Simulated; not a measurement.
# How far is PAW off for BeBr2?

```
Be Br
1.0
    -2.78450    5.20250    2.77150
     2.78450   -5.20250    2.77150
     2.78450    5.20250   -2.77150
Be Br
2 4
Direct
  0.25000 0.25000 0.00000
  0.75000 0.75000 0.00000
  0.11501 0.21420 0.32921
  0.88499 0.78580 0.67079
  0.38499 0.71420 0.09919
  0.61501 0.28580 0.90081
```

Atoms are numbered in the order listed.

The cell is COD entry 1526850, as deposited and not checked against the literature; nothing was relaxed.

All numbers are computed: DFT, PBE, PAW with the program's default frozen-core files, scalar-relativistic; DFT, PBE, all-electron PAW with datasets made for the crystal, scalar-relativistic; DFT, PBE, all-electron LAPW, scalar-relativistic.

For PAW: a Γ-centred 5×6×5 k mesh, Fermi–Dirac smearing of 0.02 eV, cutoff 420 eV, no spin polarisation; this mesh doesn't keep the crystal's whole symmetry, which leaves small spurious terms. The crystal-made all-electron datasets (AE datasets) take a cutoff of 220 eV at this cell. LAPW targets a basis error of 1 meV/atom. The runs share mesh, smearing and spin set-up. Plane-wave (PAW) pressures include the program's estimate of the Pulay term.

Stress and pressure are positive in compression.

Levels count from the top of the valence band.

| quantity | PAW | AE datasets | LAPW |
| --- | --- | --- | --- |
| pressure (GPa) | 1.40 | 1.39 | 1.39 |
| stress xx (GPa) | 1.50 | 1.49 | 1.49 |
| stress zz (GPa) | 1.21 | 1.19 | 1.19 |
| force on Br3, x (eV/Å) | 0.049 | 0.046 | 0.046 |
| band gap (eV) | 5.341 | 5.341 | 5.341 |
| highest filled level at Γ (eV) | -0.173 | -0.174 | -0.174 |
| lowest empty level at Γ (eV) | 5.341 | 5.341 | 5.341 |
| highest filled level at X (eV) | -0.269 | -0.269 | -0.269 |
| lowest empty level at X (eV) | 5.646 | 5.646 | 5.647 |
| field gradient Vzz at Br3 (10²¹ V/m²) | ? | ? | – |

Problem. Fill in "AE datasets" for the row "field gradient Vzz at Br3 (10²¹ V/m²)".

Solution. -23.40.

Problem. What belongs in the row "field gradient Vzz at Br3 (10²¹ V/m²)", column "PAW"?

Solution. -23.62.

Timing: 3 timed runs behind this (inputs of 6 atoms) needed 21 s to 2.1 min of wall time each, on 2 threads (processor not recorded). The program was a development build.
